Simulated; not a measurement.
## Contact densities of YPd3 against volume

```
Y Pd
1.0
     4.06800    0.00000    0.00000
     0.00000    4.06800    0.00000
     0.00000    0.00000    4.06800
Y Pd
1 3
Direct
  0.00000 0.00000 0.00000
  0.00000 0.50000 0.50000
  0.50000 0.00000 0.50000
  0.50000 0.50000 0.00000
```

Atoms are numbered in the order listed.

The conventional cell has a = 4.068 Å, b = 4.068 Å, c = 4.068 Å, α = 90.00°, β = 90.00°, γ = 90.00°. Around Y (atom 1) lie 12 Pd at 2.88 Å. Pd (atom 2) has 4 Y at 2.88 Å and 8 Pd at 2.88 Å as nearest neighbours.

The geometry is COD entry 1522384, unchecked; take it as a test cell.

Spin polarisation is left out, and whether a magnetic state lies lower isn't shown here.

Level of theory: DFT, LDA, all-electron PAW with datasets made for the crystal, scalar-relativistic.

Settings: a Γ-centred 8×8×8 k mesh, Fermi–Dirac smearing of 0.05 eV, cutoff 260 eV (chosen by the program for this cell), no spin polarisation.

The contact density is the mean electron density over the nuclear volume; its changes follow the s electrons' response to bonding and compression. Changes below are taken from the unscaled cell, where it is 442003 e/Å³ at Y1, 862099 e/Å³ at Pd2.

```json
{"V/V(cell)": "0.9400", "P (GPa)": "3.9", "Δρ(0) Y1 (e/Å³)": "?", "Δρ(0) Pd2 (e/Å³)": "?"}
{"V/V(cell)": "0.9800", "P (GPa)": "-2.9", "Δρ(0) Y1 (e/Å³)": "0.52", "Δρ(0) Pd2 (e/Å³)": "1.79"}
{"V/V(cell)": "1.0000", "P (GPa)": "-5.8", "Δρ(0) Y1 (e/Å³)": "0.00", "Δρ(0) Pd2 (e/Å³)": "0.00"}
{"V/V(cell)": "1.0100", "P (GPa)": "-7.0", "Δρ(0) Y1 (e/Å³)": "-0.25", "Δρ(0) Pd2 (e/Å³)": "?"}
{"V/V(cell)": "1.0400", "P (GPa)": "-10.5", "Δρ(0) Y1 (e/Å³)": "-0.98", "Δρ(0) Pd2 (e/Å³)": "-3.41"}
```

**Question.** What belongs in the row "0.9400", column "Δρ(0) Pd2 (e/Å³)"?

**Answer.** 5.54.

**Question.** What belongs in the row "1.0100", column "Δρ(0) Pd2 (e/Å³)"?

**Answer.** -0.87.

**Question.** What belongs in the row "0.9400", column "Δρ(0) Y1 (e/Å³)"?

**Answer.** 1.66.

The datasets are made afresh for each cell, so very small changes are uncertain.

Cost: 5 timed runs behind this (inputs of 4 atoms) took 21 to 41 s of wall time each (median 22 s), on one thread of Arm Neoverse V1. Launch command: `dft run input.yaml --threads 1 --pin off --max-ram 4096MiB --backend cpu --events-out ev --progress --plain --runs-dir out`. The hosts were shared with other jobs. The program was a development build.
